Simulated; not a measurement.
# In2Au: the effect of functional

In2Au:

```
Au In
1.0
     0.00000    3.22918    3.22918
     3.22918    0.00000    3.22918
     3.22918    3.22918    0.00000
Au In
1 2
Direct
  0.00000 0.00000 0.00000
  0.75000 0.75000 0.75000
  0.25000 0.25000 0.25000
```

The cell isn't the ideal one: volume scaled by 0.98.

Alike in all runs:

* Program: an electronic-structure code
* Task: single point
* Potentials or basis: built-in PAW
* k mesh: 7 × 7 × 7
* Occupations: fermi-dirac, width 0.05 eV
* Spin: no spin polarisation

| functional | cutoff | pressure (GPa) |
| --- | --- | --- |
| LDA | 420 eV (not typed: the program's choice for these potentials) | 0.6 |
| PBEsol | 420 eV (not typed: the program's choice for these potentials) | 3.0 |
| r2SCAN | 500 eV (not typed: the program's choice for these potentials) | ? |

Task: What does the run with functional r2SCAN give?

Result: Pressure 4.2 GPa.

Caveats: the PAW data sets come from PBE, with cores solved anew for the run's functional, which leaves a small shift of forces and pressure.

Runs at the PBE level aren't shown here.

Cost: 3 timed runs behind this (inputs of 3 atoms) took 1.1 to 2.1 s of wall time each, on 1 to 2 threads of Intel Xeon Platinum 8488C (Sapphire Rapids) or Intel Xeon at 2.3 GHz. The hosts were shared, and the program was a development build.
